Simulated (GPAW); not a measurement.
The system is Ta2CN.

```
CELL_PARAMETERS angstrom
3.14677 0.00000 0.00000
0.00000 3.14677 0.00000
0.00000 0.00000 4.45770
ATOMIC_POSITIONS crystal
Ta 0.50000 0.50000 0.50000
Ta 0.00000 0.00000 0.00000
N 0.50000 0.50000 0.00000
C 0.00000 0.00000 0.50000
```

The cell comes from a database or a generator and needn't be the stable form of this composition.

Base run:

- Program: GPAW 26.7.0
- Functional: PBEsol
- Potentials or basis: PAW data sets generated in the run's folder for this functional
- Cutoff: 800 eV
- Basis: pw
- k mesh: 7 × 7 × 5
- Occupations: fermi-dirac, width 0.05 eV
- Spin: no spin polarisation

Its results: pressure -9.8 GPa.

Q: The run is repeated on the same cell with these changes: functional from PBEsol to LDA; potentials or basis from PAW data sets generated in the run's folder for this functional to the program's PAW data sets (release 1.2.1) made for this functional. What comes out?

A: Pressure -17.1 GPa.

Not every run made on this cell is shown here.

Wall-clock times with 4 atoms in the input: LDA band structure, 2 min; PBEsol band structure, 2 min. They ran on one thread of Arm Neoverse V2. The times give a sense of scale, and aren't a controlled comparison. The hosts were shared with other jobs.
